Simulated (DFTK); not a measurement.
# SiC (Moissanite 3C) (F-43m) in DFTK: notebook

Aim: see how the results for SiC (Moissanite 3C) move with the level of theory and the settings. Levels: r2SCAN, SCAN, TASK. Tasks: single point.

Everything below comes from runs of DFTK 0.8.2. Logs are shortened: lines on timing, memory, paths and dates and some standing lists are left out, and cuts for length are marked.

**What was measured.**

“Insight into the structural, elastic and electronic properties of a new orthorhombic 6O-SiC polytype”, 2020, pmc:7200658 quotes, for a bulk crystal of SiC: band gap 2.4 eV (indirect).

The runs below are set against these values where they give the same quantity.

## Step 1: The structure

It takes space group F-43m (No. 216, cubic). The conventional cell has a = 4.358 Å, b = 4.358 Å, c = 4.358 Å, α = 90.00°, β = 90.00°, γ = 90.00°. Si (site symmetry -43m) is surrounded by 4 C at 1.89 Å. C (site symmetry -43m) has 4 Si at 1.89 Å as nearest neighbours.

## Step 2: Single point, r2SCAN

run.jl

```julia
using DFTK
using PseudoPotentialData
using Unitful, UnitfulAtomic
using LinearAlgebra, Printf
include("save.jl")
disable_threading()

# lattice vectors are the columns
lattice = austrip(1u"Å") * [           0.0          2.179          2.179;
                    2.179            0.0          2.179;
                    2.179          2.179            0.0]
symbols   = [:Si, :C]
positions = [[0.0, 0.0, 0.0],
             [0.75, 0.75, 0.75]]
pseudopotentials = Dict(:C => "C.upf", :Si => "Si.upf")
elements = Dict(s => ElementPsp(s, pseudopotentials; rcut=10.0) for s in unique(symbols))
atoms    = [elements[s] for s in symbols]

build_model(lattice, positions; symmetries=true) =
    model_DFT(lattice, atoms, positions;
              functionals=r2SCAN(),
              temperature=austrip(0.05u"eV"),
              smearing=Smearing.FermiDirac(),
              symmetries)
Ecut  = 45.0  # hartree
kgrid = [10, 10, 10]
tol   = 1e-6
to_GPa = ustrip(uconvert(u"GPa", 1u"hartree/bohr^3"))

model = build_model(lattice, positions)
basis = PlaneWaveBasis(model; Ecut, kgrid)
display(basis)
scfres = self_consistent_field(basis;
                               tol,
                               nbandsalg=AdaptiveBands(model; n_bands_converge=9))
display(scfres.energies)
@printf "Fermi level: %.6f eV\n" ustrip(auconvert(u"eV", something(scfres.εF, NaN)))
forces = compute_forces_cart(scfres)
println("Forces (eV/Å)")
for (s, f) in zip(symbols, forces)
    @printf "%-3s %12.6f %12.6f %12.6f\n" s ustrip.(auconvert.(u"eV/Å", f))...
end
stress = compute_stresses_cart(scfres)
println("Stress (GPa)")
display(round.(stress * to_GPa; digits=4))
println("Levels at the first k-point (eV): ", round.(ustrip.(auconvert.(u"eV", scfres.eigenvalues[1][1:scfres.n_bands_converge])); digits=4))
save_scf!(scfres; forces, stress)
```

Potentials or basis: SG15 1.2 (PBE).

Command:

```sh
> julia --threads=1 run.jl  # save.jl only writes the numbers to a file and isn't shown; printed stress counts tension as positive; times include loading and compiling
```

The program printed:

```text
PlaneWaveBasis discretization:

    Ecut                 : 45.0 Ha
    fft_size             : (40, 40, 40), 64000 total points
    kgrid                : MonkhorstPack([10, 10, 10])
    num.   red. kpoints  : 1000
    num. irred. kpoints  : 73

    Discretized Model(mgga_x_r2scan+mgga_c_r2scan, 3D):
        lattice (in Bohr)    : [0         , 4.11771   , 4.11771   ]
                               [4.11771   , 0         , 4.11771   ]
                               [4.11771   , 4.11771   , 0         ]
        unit cell volume     : 139.64 Bohr³

        atoms                : CSi
        atom potentials      : ElementPsp(:Si, "Si.upf")
                               ElementPsp(:C, "C.upf")

        num. electrons       : 8
        spin polarization    : none
        temperature          : 0.0018375 Ha
        smearing             : DFTK.Smearing.FermiDirac()

        terms                : Kinetic()
                               AtomicLocal()
                               AtomicNonlocal()
                               Ewald(nothing)
                               PspCorrection()
                               Hartree()
                               Xc(mgga_x_r2scan, mgga_c_r2scan)
                               Entropy()
n     Energy            log10(ΔE)   log10(Δρ)   log10(Δτ)   Diag   Δtime
---   ---------------   ---------   ---------   ---------   ----   ------
  1   -9.587361895129                   -0.60        0.16    4.4    11.9s
  2   -9.651661471514       -1.19       -1.31       -0.43    2.4    8.51s
  3   -9.653106318494       -2.84       -1.86       -1.43    2.1    7.84s
  4   -9.653127665157       -4.67       -2.71       -2.23    2.1    7.68s
  5   -9.653131430216       -5.42       -3.67       -3.26    2.5    8.32s
  6   -9.653131460178       -7.52       -4.43       -3.86    3.2    9.75s
  7   -9.653131460851       -9.17       -5.20       -4.75    2.7    8.47s
  8   -9.653131460890      -10.40       -6.11       -5.28    2.9    9.34s
Energy breakdown (in Ha):
    Kinetic             5.8400913
    AtomicLocal         -4.0762200
    AtomicNonlocal      1.0379705
    Ewald               -10.4656109
    PspCorrection       -0.1252469
    Hartree             1.1830573
    Xc                  -3.0471728
    Entropy             -0.0000000

    total               -9.653131460890
Fermi level: 10.662088 eV
Forces (eV/Å)
Si     -0.000000    -0.000000    -0.000000
C      -0.000000    -0.000000     0.000000
Stress (GPa)
3×3 StaticArraysCore.SMatrix{3, 3, Float64, 9} with indices SOneTo(3)×SOneTo(3):
 -1.2128   0.0      0.0
  0.0     -1.2128   0.0
  0.0     -0.0     -1.2128
Levels at the first k-point (eV): [-6.5187, 9.8008, 9.8008, 9.8008, 16.3868, 17.6136, 17.6136, 17.6136, 25.1064]
```

Run time: 2.7 min. Hardware: 1 thread of AMD EPYC 9R45 (Zen 5), shared host; peak memory 1.8 GiB.

Results:

| Property | Result |
| --- | --- |
| Free energy | -262.6751 eV |
| Pressure | 1.2 GPa |
| Band gap on the k mesh | 1.72 eV, indirect (least direct gap 5.08 eV) |

Caveat: the potentials were made for another functional, which shifts forces and pressure.

## Step 3: Single point, SCAN

Edit run.jl of step 2 so:

```diff
@@ -20,3 +20,3 @@
     model_DFT(lattice, atoms, positions;
-              functionals=r2SCAN(),
+              functionals=SCAN(),
               temperature=austrip(0.05u"eV"),
```

Potentials or basis: SG15 1.2 (PBE).

Command:

```sh
> julia --threads=1 run.jl  # save.jl only writes the numbers to a file and isn't shown; printed stress counts tension as positive; times include loading and compiling
```

Wall time 3.2 min (1 thread of AMD EPYC 9R45 (Zen 5), shared host); peak memory 1.8 GiB.

It converged, with:

```yaml
Free_energy: -262.7419 eV
Pressure: 1.2 GPa
Band_gap_on_the_k_mesh: 1.69 eV, indirect (least direct gap 5.04 eV)
```

Levels at points of the mesh, in eV from the valence-band top:
| k point | band 1 | band 2 | band 3 | band 4 | band 5 | band 6 | band 7 | band 8 |
| --- | --- | --- | --- | --- | --- | --- | --- | --- |
| (0.00, 0.00, 0.00) | -16.32 | 0.00 | 0.00 | 0.00 | 6.59 | 7.81 | 7.81 | 7.81 |
| (-0.50, 0.00, 0.00) | -12.71 | -8.88 | -1.11 | -1.11 | 5.80 | 7.76 | 7.76 | 10.93 |
| (-0.50, -0.50, 0.00) | -11.23 | -8.16 | -3.35 | -3.35 | 1.69 | 4.75 | 15.08 | 15.08 |

Caveat: the potentials were made for another functional, which shifts forces and pressure.

## Step 4: Single point, TASK

Edit run.jl of step 3 so:

```diff
@@ -20,3 +20,3 @@
     model_DFT(lattice, atoms, positions;
-              functionals=SCAN(),
+              functionals=[:mgga_x_task, :lda_c_pw],
               temperature=austrip(0.05u"eV"),
```

Potentials or basis: SG15 1.2 (PBE).

Command:

```sh
> julia --threads=1 run.jl  # save.jl only writes the numbers to a file and isn't shown; printed stress counts tension as positive; times include loading and compiling
```

The program printed:

```text
PlaneWaveBasis discretization:

    Ecut                 : 45.0 Ha
    fft_size             : (40, 40, 40), 64000 total points
    kgrid                : MonkhorstPack([10, 10, 10])
    num.   red. kpoints  : 1000
    num. irred. kpoints  : 73

    Discretized Model(mgga_x_task+lda_c_pw, 3D):
        lattice (in Bohr)    : [0         , 4.11771   , 4.11771   ]
                               [4.11771   , 0         , 4.11771   ]
                               [4.11771   , 4.11771   , 0         ]
        unit cell volume     : 139.64 Bohr³

        atoms                : CSi
        atom potentials      : ElementPsp(:Si, "Si.upf")
                               ElementPsp(:C, "C.upf")

        num. electrons       : 8
        spin polarization    : none
        temperature          : 0.0018375 Ha
        smearing             : DFTK.Smearing.FermiDirac()

        terms                : Kinetic()
                               AtomicLocal()
                               AtomicNonlocal()
                               Ewald(nothing)
                               PspCorrection()
                               Hartree()
                               Xc(mgga_x_task, lda_c_pw)
                               Entropy()
n     Energy            log10(ΔE)   log10(Δρ)   log10(Δτ)   Diag   Δtime
---   ---------------   ---------   ---------   ---------   ----   ------
  1   -9.648721862912                   -0.75       -0.00    4.6    12.3s
  2   -9.677545504777       -1.54       -1.20       -0.68    2.2    8.43s
  3   -9.680534637042       -2.52       -1.79       -1.12    3.4    10.4s
  4   -9.680727716380       -3.71       -2.41       -1.88    2.0    6.90s
  5   -9.680737907666       -4.99       -2.94       -2.43    3.3    9.61s
  6   -9.680738975915       -5.97       -3.58       -2.86    2.0    7.95s
  7   -9.680739038723       -7.20       -4.13       -3.92    2.8    9.33s
  8   -9.680739044217       -8.26       -5.02       -4.12    2.7    8.45s
  9   -9.680739044380       -9.79       -5.78       -4.80    3.3    10.0s
 10   -9.680739044382      -11.65       -6.00       -6.46    3.1    9.02s
 11   -9.680739044383      -12.06       -6.96       -6.09    2.0    7.01s
Energy breakdown (in Ha):
    Kinetic             5.8291686
    AtomicLocal         -4.0850889
    AtomicNonlocal      1.0436886
    Ewald               -10.4656109
    PspCorrection       -0.1252469
    Hartree             1.2103533
    Xc                  -3.0880028
    Entropy             -0.0000000

    total               -9.680739044383
Fermi level: 10.779372 eV
Forces (eV/Å)
Si      0.000000     0.000000    -0.000000
C      -0.000000     0.000000     0.000000
Stress (GPa)
3×3 StaticArraysCore.SMatrix{3, 3, Float64, 9} with indices SOneTo(3)×SOneTo(3):
 -2.7418   0.0      0.0
  0.0     -2.7418   0.0
  0.0      0.0     -2.7418
Levels at the first k-point (eV): [-7.6871, 9.7414, 9.7414, 9.7414, 16.6381, 18.0347, 18.0347, 18.0347, 26.0298]
```

Wall time 3.2 min (1 thread of AMD EPYC 9R45 (Zen 5), shared host); peak memory 1.8 GiB.

Results:

```
Free energy            : -263.4263 eV
Pressure               : 2.7 GPa
Band gap on the k mesh : 2.08 eV, indirect (least direct gap 5.68 eV)
```

Levels at points of the mesh, in eV from the valence-band top:
```csv
k point,band 1,band 2,band 3,band 4,band 5,band 6,band 7,band 8
"(0.00, 0.00, 0.00)",-17.43,0.00,0.00,0.00,6.90,8.29,8.29,8.29
"(-0.50, 0.00, 0.00)",-13.63,-9.44,-1.22,-1.22,6.17,8.33,8.33,12.10
"(-0.50, -0.50, 0.00)",-12.08,-8.70,-3.60,-3.60,2.08,5.16,16.41,16.41
```

Caveat: the potentials were made for another functional, which shifts forces and pressure.

## Step 5: For comparison

An earlier run on the cell as given: functional PBEsol; potentials or basis dojo.nc.sr.pbesol.v0_4_1.standard.upf (PBEsol); cutoff 1116 eV; k mesh 10 × 10 × 10; occupations fermi-dirac, width 0.05 eV; no spin polarisation.

* Pressure: -0.1 GPa
* Band gap on the k mesh: 1.24 eV, indirect (least direct gap 4.46 eV)

## Step 6: Summary

```tsv
level	potentials or basis	cutoff (eV)	gap on the mesh (eV)	pressure (GPa)
r2SCAN	SG15 1.2 (PBE)	1225	1.72	1.2
SCAN	SG15 1.2 (PBE)	1225	1.69	1.2
TASK	SG15 1.2 (PBE)	1225	2.08	2.7
PBEsol	dojo.nc.sr.pbesol.v0_4_1.standard.upf (PBEsol)	1116	1.24	-0.1
```

Alike in all rows: task single point; no spin polarisation; cell as given; k mesh 10 × 10 × 10; smearing fermi-dirac 0.05 eV.

Caveats: the potentials were made for another functional, which shifts forces and pressure (some runs).

Absolute energies hang on the potentials; compare differences alone.

## Step 7: How close it comes

Step 2. Against the measured gap of SiC, 2.4 eV (indirect; quoted in “Insight into the structural, elastic and electronic properties of a new orthorhombic 6O-SiC polytype”, 2020, pmc:7200658), the calculated 1.72 eV is off by -0.68 eV. The value is that of r2SCAN on a finite k mesh, which can miss the band edges, without temperature or zero-point motion.

Step 3. A measured gap of SiC is 2.4 eV (indirect; quoted in “Insight into the structural, elastic and electronic properties of a new orthorhombic 6O-SiC polytype”, 2020, pmc:7200658); the calculated 1.69 eV misses it by -0.71 eV. The value is that of SCAN on a finite k mesh, which can miss the band edges, without temperature or zero-point motion.

Step 4. A measured gap of SiC is 2.4 eV (indirect; quoted in “Insight into the structural, elastic and electronic properties of a new orthorhombic 6O-SiC polytype”, 2020, pmc:7200658); the calculated 2.08 eV misses it by -0.32 eV. The value is that of TASK on a finite k mesh, which can miss the band edges, without temperature or zero-point motion.
